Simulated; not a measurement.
**Calculated gradients around a point defect for SnO2 with fluorine replacing O**

Defect: fluorine replacing O, cell charge +1, 36 atoms; a supercell of SnO2 (rutile type, P4_2/mnm) built from a refined structure from the COD, with the ions relaxed around the defect (PBE).

```
Sn F O
1.0
     4.73800    4.73800    0.00000
    -4.73800    4.73800    0.00000
     0.00000    0.00000    9.55950
Sn F O
12 1 23
Direct
  0.97950 0.00000 0.00000
  0.00633 0.00000 0.33385
  0.00633 0.00000 0.66615
  0.49891 0.50000 0.00000
  0.49790 0.50000 0.33357
  0.49790 0.50000 0.66643
  0.51077 0.00000 0.17537
  0.50294 0.00000 0.50000
  0.51077 0.00000 0.82463
  0.99979 0.50000 0.16633
  0.99798 0.50000 0.50000
  0.99979 0.50000 0.83367
  0.30026 0.00000 0.00000
  0.30966 0.00000 0.33269
  0.30966 0.00000 0.66731
  0.80367 0.50000 0.00000
  0.80363 0.50000 0.33185
  0.80363 0.50000 0.66815
  0.49494 0.30251 0.16550
  0.50001 0.30479 0.50000
  0.49494 0.30251 0.83450
  0.00138 0.80773 0.16403
  0.00599 0.80532 0.50000
  0.00138 0.80773 0.83597
  0.67885 0.00000 0.00000
  0.70211 0.00000 0.33670
  0.70211 0.00000 0.66330
  0.19411 0.50000 0.00000
  0.19305 0.50000 0.33259
  0.19305 0.50000 0.66741
  0.49494 0.69749 0.16550
  0.50001 0.69521 0.50000
  0.49494 0.69749 0.83450
  0.00138 0.19227 0.16403
  0.00599 0.19468 0.50000
  0.00138 0.19227 0.83597
```

Atoms are numbered from 1 in the order listed; like atoms form one site, named after its first atom.

The defect sits at fractional position (0.3003, 0.0000, 0.0000).

All values are calculated (DFT, PBE, plane waves and PAW (field gradients read without the response of the frozen cores, which leaves them typically 4 to 6 % off), scalar-relativistic, 420 eV cutoff, Γ-centred 4×4×3 k-points, Fermi–Dirac smearing 0.01 eV, cell charge +1), not measured.

C_Q = eQV_zz/h, which is 24.18 MHz for Q = 1 b and V_zz = 10²¹ V/m²; η = (V_xx − V_yy)/V_zz.

Moments used: Q(17O) = -25.58 mb. A dash for C_Q marks nuclei without such a moment.

Task: List the sites by distance from the defect with their parameters.

Result: The run is not spin-polarised.

| site | atoms alike | distance (Å) | V_zz (10²¹ V/m²) | η | C_Q (MHz) |
| --- | --- | --- | --- | --- | --- |
| F | 1 | 0.00 | -9.94 | 0.25 | – |
| Sn1 | 1 | 2.15 | 10.36 | 0.93 | – |
| Sn7 | 2 | 2.19 | 11.45 | 0.13 | – |
| O25 | 1 | 2.54 | -11.49 | 0.04 | 7.10 |
| O22 | 4 | 2.85 | -10.69 | 0.17 | 6.61 |
| O19 | 4 | 2.88 | -11.19 | 0.32 | 6.92 |
| O14 | 2 | 3.18 | -11.33 | 0.16 | 7.01 |
| O28 | 1 | 3.42 | -10.96 | 0.17 | 6.78 |
| Sn4 | 1 | 3.61 | 4.94 | 0.07 | – |
| Sn2 | 2 | 3.75 | 5.79 | 0.58 | – |
| O26 | 2 | 4.20 | -10.86 | 0.15 | 6.72 |
| Sn10 | 2 | 4.22 | -5.28 | 0.52 | – |
| O17 | 2 | 5.69 | -11.03 | 0.16 | 6.82 |
| Sn11 | 1 | 6.18 | 5.65 | 0.42 | – |

The nearest sites are listed, then the nearest (where missing) and the farthest of each element: 14 of 20 sites, with |V_zz| up to 11.12 on the others.

In the pure host the sites of O and Sn aren't cubic and carry a gradient already, which isn't given here, so their values aren't the defect's effect alone.

The impurity has 3 Sn at 2.15–2.19 Å.

The defect repeats with the cell of 36 atoms, so it feels its images. O28, Sn4, Sn10, O17 and Sn11 lie about as near to a second image as to the first, so V_zz and η there (zeros too) aren't those beside a lone defect. The relaxation keeps the site symmetry mm2 of the start, so the impurity can move only along its axis; a start off the site could end lower. A uniform background compensates the cell's charge. Without spin–orbit coupling (the program notes it for Sn) the gradients can shift by some per cent, and by up to a factor of two as the program warns. The cell keeps the host's lattice, and with the defect in it the PBE pressure is 12 GPa (in a charged cell this depends on the convention for the mean potential). Where η is near 1 the sign of V_zz means little.

The relaxation (5 steps) took 3.2 min of wall time (12 min of CPU time) and 2.9 GiB at its peak, on 4 threads of Intel Xeon Platinum 8375C CPU @ 2.90GHz (Ice Lake) (x86_64; 16 cores open to the job, memory cap 8.0 GiB, no GPU), a shared host with a load of 0.6 a core.
